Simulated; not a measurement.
Low-index surfaces of Li3Au, space group Fm-3m (No. 225). Relaxed bulk:

```cif
data_structure
_symmetry_space_group_name_H-M 'P 1'
_symmetry_Int_Tables_number 1
_cell_length_a 4.3971
_cell_length_b 4.3971
_cell_length_c 4.3971
_cell_angle_alpha 60.000
_cell_angle_beta 60.000
_cell_angle_gamma 60.000
_cell_volume 60.11
loop_
_atom_site_label
_atom_site_type_symbol
_atom_site_fract_x
_atom_site_fract_y
_atom_site_fract_z
_atom_site_occupancy
Li1 Li 0.25000 0.25000 0.25000 1
Li2 Li 0.75000 0.75000 0.75000 1
Li3 Li 0.50000 0.50000 0.50000 1
Au1 Au 0.00000 0.00000 0.00000 1
```

Miller indices refer to the conventional cell, a = 6.218 Å, b = 6.218 Å, c = 6.218 Å, α = 90.00°, β = 90.00°, γ = 90.00°.

The calculation used DFT PBEsol, scalar-relativistic, plane waves, PAW. Cutoff 420 eV, Γ-centred meshes, Gaussian smearing of 0.10 eV, no spin polarisation.

All atoms of each slab relax at the bulk's in-plane cell, with a dipole correction; γ is the mean of a slab's two faces. Bonds are neighbours within 10 % of the shortest distances in the bulk.

Question: How do these faces compare: (110), ending in Li3Au; (111), ending in Li?

Answer: 
| face | planes | thickness (Å) | area (Å²) | cut bonds per Å² | γ as cut (J/m²) | γ relaxed (J/m²) | work function, top (eV) |
| --- | --- | --- | --- | --- | --- | --- | --- |
| (110), ending in Li3Au | 5 | 8.8 | 27.34 | 0.293 | 0.84 | 0.74 | 3.32 |
| (111), ending in Li | 12 | 9.9 | 16.74 | 0.358 | 0.76 | 0.69 | 2.99 |

Question: Which shape does a crystal take in vacuum at zero temperature, if only these faces and their equivalents are allowed (Wulff construction)?

Answer: Shares of the surface area: (110) 54 %, (111) 46 %. Faces that weren't computed or are left out here could take a part.

Faces whose slabs rebuild by over 0.8 Å, distort in their middle or lose their symmetry through the k mesh, and polar cuts of insulators, are left out. Of the terminations computed for a plane the cheapest is shown.

The slabs are thin, so differences under about 0.05 J/m² or 0.1 eV aren't settled, and faces are 1×1 cells, without the reconstructions that some real ones have. Spin-orbit coupling is left out, which matters for the bands of heavy elements.

The two faces are close in energy, with (111) only marginally lower after relaxation, so their order is tentative. Counting broken bonds would favour (110), which cuts 0.293 per Å² against 0.358 for (111), yet its energy isn't lower. The contacts are unequal: Au draws charge from Li, making Au–Li bonds strongly polar, while Li–Li contacts are weaker. If the (111) cut runs between adjacent Li layers, as its termination suggests, it breaks mostly Li–Li contacts, which probably offsets the larger count.

The work function separates the faces more clearly, at 2.99 eV for (111) and 3.32 eV for (110). An outer layer of electropositive Li above negatively charged Au gives a surface dipole that eases electron emission, whereas Au in the mixed (110) layer weakens this effect.

The larger (110) share of the crystal shape doesn't imply a lower surface energy, since the cubic form has twelve such faces against eight of (111). With energies this close, both should appear, but their exact shares are sensitive to small changes in the energy ratio.

Wall times, where recorded: PBEsol cell relaxation (2 runs, 4 atoms), 6.1 to 8.7 s each; PBEsol single point (4 runs, 4 to 20 atoms), 4.8 to 60 s each; PBEsol relaxation (2 runs, 12 to 20 atoms), 60 s to 4.2 min each. They ran on 2 to 4 threads of Arm Neoverse V1 or Arm Neoverse V2. Launch command of the longest: `dft run input.yaml --threads 4 --pin off --max-ram 10240MiB --backend cpu --events-out ev --progress --plain --runs-dir out`. The times give a sense of scale, and aren't a controlled comparison. The hosts were shared with other jobs. The program was a development build.
